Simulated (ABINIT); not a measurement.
# GeSe (Fm-3m) in ABINIT: notebook

One crystal, GeSe, is run at these levels: PBE0, HSE06; tasks: single point.

Program: ABINIT 10.8.3 (patched build). These are calculated values, not measurements. Logs are shortened: lines on timing, memory, paths and dates and some standing lists are left out, and cuts for length are marked. The log counts tension as positive stress, the text compression.

### Step 1. Starting point

Symmetry: Fm-3m, No. 225, cubic system. The conventional cell has a = 5.617 Å, b = 5.617 Å, c = 5.617 Å, α = 90.00°, β = 90.00°, γ = 90.00°. Se (site symmetry m-3m) has 6 Ge at 2.81 Å as nearest neighbours. Around Ge (site symmetry m-3m) lie 6 Se at 2.81 Å.

Measurements of this composition are mostly on another form, of space group No. 62.

### Step 2. Single point, PBE0

Input file run.abi:

```
pp_dirpath "./"
pseudos "Se_ONCV_PBE-1.2.upf, Ge_ONCV_PBE-1.2.upf"

acell 3*1.0
rprim
     0.0000000000     5.3072082420     5.3072082420
     5.3072082420     0.0000000000     5.3072082420
     5.3072082420     5.3072082420     0.0000000000
ntypat 2
znucl 34 32
natom 2
typat 1 2
xred
     0.5000000000     0.5000000000     0.5000000000
     0.0000000000     0.0000000000     0.0000000000

ecut 22.0

kptopt 1
ngkpt 6 6 6
nshiftk 1
shiftk 0.0 0.0 0.0

ixc 41

nband 12
occopt 1

nstep 60
diemac 6.0
toldfe 1.0e-7

iomode 3
prtwf 0
prtden 0
prteig 0
prtebands 0
enunit 1
```

Potentials or basis: SG15 NC PBE v1.2.

The run is started by

```bash
> mpirun --bind-to none -np 8 abinit run.abi > log 2>&1
```

run.abo:

```text
.Version 10.8.3 of ABINIT
 Symmetries : space group Fm -3 m (#225); Bravais cF (face-center cubic)
================================================================================
 Values of the parameters that define the memory need of the present run
     intxc =       0    ionmov =       0      iscf =       7    lmnmax =       6
     lnmax =       6     mgfft =      32  mpssoang =       3    mqgrid =    3001
     natom =       2  nloc_mem =       1    nspden =       1   nspinor =       1
    nsppol =       1      nsym =      48    n1xccc =       0    ntypat =       2
    occopt =       1   xclevel =       2
       mpw =        1488          nfft =       32768          nkpt =          16
================================================================================
================================================================================

--------------------------------------------------------------------------------
------------- Echo of variables that govern the present computation ------------
--------------------------------------------------------------------------------
 -outvars: echo values of preprocessed input variables --------
            acell      1.0000000000E+00  1.0000000000E+00  1.0000000000E+00 Bohr
              amu      7.89600000E+01  7.26100000E+01
           diemac      6.00000000E+00
             ecut      2.20000000E+01 Hartree
           enunit           1
              ixc          41
                       outvar_i_n : Printing only first  50 k-points.
         kptrlatt        6    0    0      0    6    0      0    0    6
          kptrlen      4.50331552E+01
            natom           2
            nband          12
          nbandhf          10
            ngfft          32      32      32
             nkpt          16
           nkpthf         216
            nstep          60
             nsym          48
           ntypat           2
           prtden           0
        prtebands           0
           prteig           0
            prtwf           0
            rprim      0.0000000000E+00  5.3072082420E+00  5.3072082420E+00
                       5.3072082420E+00  0.0000000000E+00  5.3072082420E+00
                       5.3072082420E+00  5.3072082420E+00  0.0000000000E+00
          spgroup         225
           toldfe      1.00000000E-07 Hartree
            typat      1  2
          usefock           1
           xangst      2.8084536533E+00  2.8084536533E+00  2.8084536533E+00
                       0.0000000000E+00  0.0000000000E+00  0.0000000000E+00
            xcart      5.3072082420E+00  5.3072082420E+00  5.3072082420E+00
                       0.0000000000E+00  0.0000000000E+00  0.0000000000E+00
             xred      5.0000000000E-01  5.0000000000E-01  5.0000000000E-01
                       0.0000000000E+00  0.0000000000E+00  0.0000000000E+00
            znucl       34.00000   32.00000

================================================================================

 chkinp: Checking input parameters for consistency.

================================================================================
== DATASET  1 ==================================================================
[... 112 lines left out ...]

 ----iterations are completed or convergence reached----

 Mean square residual over all n,k,spin=   72.454E-10; max=  11.736E-07
 reduced coordinates (array xred) for    2 atoms
       0.500000000000      0.500000000000      0.500000000000
       0.000000000000      0.000000000000      0.000000000000
 rms dE/dt=  0.0000E+00; max dE/dt=  0.0000E+00; dE/dt below (all hartree)
    1       0.000000000000      0.000000000000      0.000000000000
    2       0.000000000000      0.000000000000      0.000000000000

 cartesian coordinates (angstrom) at end:
    1      2.80845365327769     2.80845365327769     2.80845365327769
    2      0.00000000000000     0.00000000000000     0.00000000000000

 cartesian forces (hartree/bohr) at end:
    1     -0.00000000000000    -0.00000000000000    -0.00000000000000
    2     -0.00000000000000    -0.00000000000000    -0.00000000000000
 frms,max,avg= 0.0000000E+00 0.0000000E+00   0.000E+00  0.000E+00  0.000E+00 h/b

 cartesian forces (eV/Angstrom) at end:
    1     -0.00000000000000    -0.00000000000000    -0.00000000000000
    2     -0.00000000000000    -0.00000000000000    -0.00000000000000
 frms,max,avg= 0.0000000E+00 0.0000000E+00   0.000E+00  0.000E+00  0.000E+00 e/A
 length scales=  1.000000000000  1.000000000000  1.000000000000 bohr
              =  0.529177210544  0.529177210544  0.529177210544 angstroms
 Fermi (or HOMO) energy (eV) =   4.82512   Average Vxc (eV)=  -7.93585
 Eigenvalues (   eV  ) for nkpt=  16  k points:
 kpt#   1, nband= 12, wtk=  0.00463, kpt=  0.0000  0.0000  0.0000 (reduced coord)
 -21.52182  -21.52182  -21.51529  -21.51529  -21.51529  -12.05565   -1.54489    1.84369
   1.84369    1.84369    9.86803    9.86803
 prteigrs : prtvol=0 or 1, do not print more k-points.

--- !EnergyTerms
iteration_state     : {dtset: 1, }
comment             : Components of total free energy in Hartree
kinetic             :  4.84570288453202E+01
hartree             :  2.02054923931735E+01
xc                  : -8.25815002249625E+00
Ewald energy        : -5.87297063257374E+01
psp_core            :  3.31693122357345E+00
local_psp           : -4.99361985737090E+01
non_local_psp+x     : -3.49282263369954E+01
total_energy        : -7.98728287968708E+01
...

--- !EnergyTermsDC
iteration_state     : {dtset: 1, }
comment             : '"Double-counting" decomposition of free energy'
band_energy         : -8.80864394496994E+00
Ewald energy        : -5.87297063257374E+01
psp_core            :  3.31693122357345E+00
xc_dc               : -1.56501080772060E+01
total_energy_dc     : -7.98715271243399E+01
...

 Cartesian components of stress tensor (hartree/bohr^3)
  sigma(1 1)=  2.72273171E-05  sigma(3 2)=  0.00000000E+00
  sigma(2 2)=  2.72273171E-05  sigma(3 1)=  0.00000000E+00
  sigma(3 3)=  2.72273171E-05  sigma(2 1)=  0.00000000E+00

-Cartesian components of stress tensor (GPa)         [Pressure= -8.0106E-01 GPa]
- sigma(1 1)=  8.01055326E-01  sigma(3 2)=  0.00000000E+00
- sigma(2 2)=  8.01055326E-01  sigma(3 1)=  0.00000000E+00
- sigma(3 3)=  8.01055326E-01  sigma(2 1)=  0.00000000E+00

== END DATASET(S) ==============================================================
================================================================================

 -outvars: echo values of variables after computation  --------
            acell      1.0000000000E+00  1.0000000000E+00  1.0000000000E+00 Bohr
           etotal     -7.9872828797E+01
            fcart     -0.0000000000E+00 -0.0000000000E+00 -0.0000000000E+00
                      -0.0000000000E+00 -0.0000000000E+00 -0.0000000000E+00
            rprim      0.0000000000E+00  5.3072082420E+00  5.3072082420E+00
                       5.3072082420E+00  0.0000000000E+00  5.3072082420E+00
                       5.3072082420E+00  5.3072082420E+00  0.0000000000E+00
           strten      2.7227317104E-05  2.7227317104E-05  2.7227317104E-05
                       0.0000000000E+00  0.0000000000E+00  0.0000000000E+00
           xangst      2.8084536533E+00  2.8084536533E+00  2.8084536533E+00
                       0.0000000000E+00  0.0000000000E+00  0.0000000000E+00
             xred      5.0000000000E-01  5.0000000000E-01  5.0000000000E-01
                       0.0000000000E+00  0.0000000000E+00  0.0000000000E+00
 Calculation completed.
```

Run time: 30 min. Hardware: 8 MPI ranks of Arm Neoverse V1, shared host; peak memory 0.96 GiB.

Results:

```yaml
Free_energy: -2173.4504 eV
Pressure: -0.8 GPa
Band_gap_on_the_k_mesh: 0.60 eV, direct
Valence_electrons_inside_the_program's_atomic_spheres: Se 3.17; Ge 11.36
```

Caveat: the potentials were made for another functional, which shifts forces and pressure.

### Step 3. Single point, HSE06

Input file run.abi:

```
# Pseudopotentials
pp_dirpath "./"
pseudos "Se_ONCV_PBE-1.2.upf, Ge_ONCV_PBE-1.2.upf"

# Structure
acell 3.9717532485 3.9717532485 3.9717532485 Angstrom
rprim
     0.0000000000     0.7071067812     0.7071067812
     0.7071067812     0.0000000000     0.7071067812
     0.7071067812     0.7071067812     0.0000000000
ntypat 2
znucl 34 32
natom 2
typat 1 2
xred
     0.5000000000     0.5000000000     0.5000000000
     0.0000000000     0.0000000000     0.0000000000

# Plane-wave basis
ecut 22.0

# k points
kptopt 1
ngkpt 6 6 6
nshiftk 1
shiftk 0.0 0.0 0.0

# Exchange and correlation
ixc -428

# Bands and occupations
nband 12
occopt 1

# SCF cycle
nstep 60
diemac 6.0
toldfe 1.0e-7

# Output
iomode 3
prtwf 0
prtden 0
prteig 0
prtebands 0
enunit 1
```

Potentials or basis: SG15 NC PBE v1.2.

The run is started by

```bash
> mpirun --bind-to none -np 8 abinit run.abi > log 2>&1
```

run.abo:

```text
.Version 10.8.3 of ABINIT
 Symmetries : space group Fm -3 m (#225); Bravais cF (face-center cubic)
================================================================================
 Values of the parameters that define the memory need of the present run
     intxc =       0    ionmov =       0      iscf =       7    lmnmax =       6
     lnmax =       6     mgfft =      32  mpssoang =       3    mqgrid =    3001
     natom =       2  nloc_mem =       1    nspden =       1   nspinor =       1
    nsppol =       1      nsym =      48    n1xccc =       0    ntypat =       2
    occopt =       1   xclevel =       2
       mpw =        1488          nfft =       32768          nkpt =          16
================================================================================
================================================================================

--------------------------------------------------------------------------------
------------- Echo of variables that govern the present computation ------------
--------------------------------------------------------------------------------
 -outvars: echo values of preprocessed input variables --------
            acell      7.5055258793E+00  7.5055258793E+00  7.5055258793E+00 Bohr
              amu      7.89600000E+01  7.26100000E+01
           diemac      6.00000000E+00
             ecut      2.20000000E+01 Hartree
           enunit           1
              ixc        -428
                       outvar_i_n : Printing only first  50 k-points.
         kptrlatt        6    0    0      0    6    0      0    0    6
          kptrlen      4.50331553E+01
            natom           2
            nband          12
          nbandhf          10
            ngfft          32      32      32
             nkpt          16
           nkpthf         216
            nstep          60
             nsym          48
           ntypat           2
           prtden           0
        prtebands           0
           prteig           0
            prtwf           0
            rprim      0.0000000000E+00  7.0710678120E-01  7.0710678120E-01
                       7.0710678120E-01  0.0000000000E+00  7.0710678120E-01
                       7.0710678120E-01  7.0710678120E-01  0.0000000000E+00
          spgroup         225
           toldfe      1.00000000E-07 Hartree
            typat      1  2
          usefock           1
           xangst      2.8084536553E+00  2.8084536553E+00  2.8084536553E+00
                       0.0000000000E+00  0.0000000000E+00  0.0000000000E+00
            xcart      5.3072082458E+00  5.3072082458E+00  5.3072082458E+00
                       0.0000000000E+00  0.0000000000E+00  0.0000000000E+00
             xred      5.0000000000E-01  5.0000000000E-01  5.0000000000E-01
                       0.0000000000E+00  0.0000000000E+00  0.0000000000E+00
            znucl       34.00000   32.00000

================================================================================

 chkinp: Checking input parameters for consistency.

================================================================================
== DATASET  1 ==================================================================

--- !DatasetInfo
iteration_state: {dtset: 1, }
dimensions: {natom: 2, nkpt: 16, mband: 12, nsppol: 1, nspinor: 1, nspden: 1, mpw: 1488, }
cutoff_energies: {ecut:  22.0, pawecutdg:  -1.0, }
electrons: {nelect:   2.00000000E+01, charge:   0.00000000E+00, occopt:   1.00000000E+00, tsmear:   1.00000000E-02, }
meta: {optdriver: 0, ionmov: 0, optcell: 0, iscf: 7, paral_kgb: 0, }
...

 Real(R)+Recip(G) space primitive vectors, cartesian coordinates (Bohr,Bohr^-1):
 R(1)=  0.0000000  5.3072082  5.3072082  G(1)= -0.0942115  0.0942115  0.0942115
 R(2)=  5.3072082  0.0000000  5.3072082  G(2)=  0.0942115 -0.0942115  0.0942115
 R(3)=  5.3072082  5.3072082  0.0000000  G(3)=  0.0942115  0.0942115 -0.0942115
 Unit cell volume ucvol=  2.9897053E+02 bohr^3
 Angles (23,13,12)=  6.00000000E+01  6.00000000E+01  6.00000000E+01 degrees

 getcut: wavevector=  0.0000  0.0000  0.0000  ngfft=  32  32  32
         ecut(hartree)=     22.000   => boxcut(ratio)=   2.01926

[... 67 lines left out ...]
convergence: {deltae: -1.322E-08, res2:  2.598E-05, residm:  1.562E-06, diffor: null, }
etotal    :  -7.98731340E+01
entropy   :   0.00000000E+00
fermie    :   1.86418190E-01
cartesian_stress_tensor: # hartree/bohr^3
- [  1.61060680E-05,   0.00000000E+00,   0.00000000E+00, ]
- [  0.00000000E+00,   1.61060680E-05,   0.00000000E+00, ]
- [  0.00000000E+00,   0.00000000E+00,   1.61060680E-05, ]
pressure_GPa:  -4.7386E-01
xred      :
- [  5.0000E-01,   5.0000E-01,   5.0000E-01, Se]
- [  0.0000E+00,   0.0000E+00,   0.0000E+00, Ge]
cartesian_forces: # hartree/bohr
- [  4.95465079E-32,   4.95465079E-32,  -4.45918571E-31, ]
- [ -4.95465079E-32,  -4.95465079E-32,   4.45918571E-31, ]
force_length_stats: {min:   4.51390169E-31, max:   4.51390169E-31, mean:   4.51390169E-31, }
...

 Integrated electronic density in atomic spheres:
 ------------------------------------------------
 Atom  Sphere_radius  Integrated_density
    1        2.00000          3.17074887
    2        2.00000         11.36476392
================================================================================

 ----iterations are completed or convergence reached----

 Mean square residual over all n,k,spin=   10.655E-09; max=  15.623E-07
 reduced coordinates (array xred) for    2 atoms
       0.500000000000      0.500000000000      0.500000000000
       0.000000000000      0.000000000000      0.000000000000
 rms dE/dt=  2.4667E-30; max dE/dt=  4.2073E-30; dE/dt below (all hartree)
    1       0.000000000000      0.000000000000     -0.000000000000
    2       0.000000000000      0.000000000000      0.000000000000

 cartesian coordinates (angstrom) at end:
    1      2.80845365526748     2.80845365526748     2.80845365526748
    2      0.00000000000000     0.00000000000000     0.00000000000000

 cartesian forces (hartree/bohr) at end:
    1      0.00000000000000     0.00000000000000    -0.00000000000000
    2     -0.00000000000000    -0.00000000000000     0.00000000000000
 frms,max,avg= 2.6061024E-31 4.4591857E-31   0.000E+00  0.000E+00  0.000E+00 h/b

 cartesian forces (eV/Angstrom) at end:
    1      0.00000000000000     0.00000000000000    -0.00000000000000
    2     -0.00000000000000    -0.00000000000000     0.00000000000000
 frms,max,avg= 1.3401117E-29 2.2930055E-29   0.000E+00  0.000E+00  0.000E+00 e/A
 length scales=  7.505525879350  7.505525879350  7.505525879350 bohr
              =  3.971753248500  3.971753248500  3.971753248500 angstroms
 Fermi (or HOMO) energy (eV) =   5.07270   Average Vxc (eV)=  -8.28044
 Eigenvalues (   eV  ) for nkpt=  16  k points:
 kpt#   1, nband= 12, wtk=  0.00463, kpt=  0.0000  0.0000  0.0000 (reduced coord)
 -21.03395  -21.03395  -21.02526  -21.02526  -21.02526  -11.61742   -1.17442    2.20816
   2.20816    2.20816    9.45821    9.45821
 prteigrs : prtvol=0 or 1, do not print more k-points.

--- !EnergyTerms
iteration_state     : {dtset: 1, }
comment             : Components of total free energy in Hartree
kinetic             :  4.84415109078095E+01
hartree             :  2.02299154647153E+01
xc                  : -8.55947726630477E+00
Ewald energy        : -5.87297062841274E+01
psp_core            :  3.31693121652330E+00
local_psp           : -4.99658518019983E+01
non_local_psp+x     : -3.46064562051084E+01
total_energy        : -7.98731339684907E+01
...

--- !EnergyTermsDC
iteration_state     : {dtset: 1, }
comment             : '"Double-counting" decomposition of free energy'
band_energy         : -8.48494126409798E+00
Ewald energy        : -5.87297062841274E+01
psp_core            :  3.31693121652330E+00
xc_dc               : -1.59750414326132E+01
total_energy_dc     : -7.98727577643153E+01
...

 Cartesian components of stress tensor (hartree/bohr^3)
  sigma(1 1)=  1.61060680E-05  sigma(3 2)=  0.00000000E+00
  sigma(2 2)=  1.61060680E-05  sigma(3 1)=  0.00000000E+00
  sigma(3 3)=  1.61060680E-05  sigma(2 1)=  0.00000000E+00

-Cartesian components of stress tensor (GPa)         [Pressure= -4.7386E-01 GPa]
- sigma(1 1)=  4.73856880E-01  sigma(3 2)=  0.00000000E+00
- sigma(2 2)=  4.73856880E-01  sigma(3 1)=  0.00000000E+00
- sigma(3 3)=  4.73856880E-01  sigma(2 1)=  0.00000000E+00

== END DATASET(S) ==============================================================
================================================================================

 -outvars: echo values of variables after computation  --------
            acell      7.5055258793E+00  7.5055258793E+00  7.5055258793E+00 Bohr
           etotal     -7.9873133968E+01
            fcart      4.9546507862E-32  4.9546507862E-32 -4.4591857076E-31
                      -4.9546507862E-32 -4.9546507862E-32  4.4591857076E-31
            rprim      0.0000000000E+00  7.0710678120E-01  7.0710678120E-01
                       7.0710678120E-01  0.0000000000E+00  7.0710678120E-01
                       7.0710678120E-01  7.0710678120E-01  0.0000000000E+00
           strten      1.6106067985E-05  1.6106067985E-05  1.6106067985E-05
                       0.0000000000E+00  0.0000000000E+00  0.0000000000E+00
           xangst      2.8084536553E+00  2.8084536553E+00  2.8084536553E+00
                       0.0000000000E+00  0.0000000000E+00  0.0000000000E+00
             xred      5.0000000000E-01  5.0000000000E-01  5.0000000000E-01
                       0.0000000000E+00  0.0000000000E+00  0.0000000000E+00
 Calculation completed.
```

It took 25 min on 8 MPI ranks of Arm Neoverse V2, shared host; peak memory 0.96 GiB.

What came out:

```yaml
Free_energy: -2173.4587 eV
Pressure: -0.5 GPa
Band_gap_on_the_k_mesh: 0.12 eV, direct
Valence_electrons_inside_the_program's_atomic_spheres: Se 3.17; Ge 11.36
```

Caveat: Libxc's HSE differs a little from that of other programs; the potentials were made for another functional, which shifts forces and pressure.
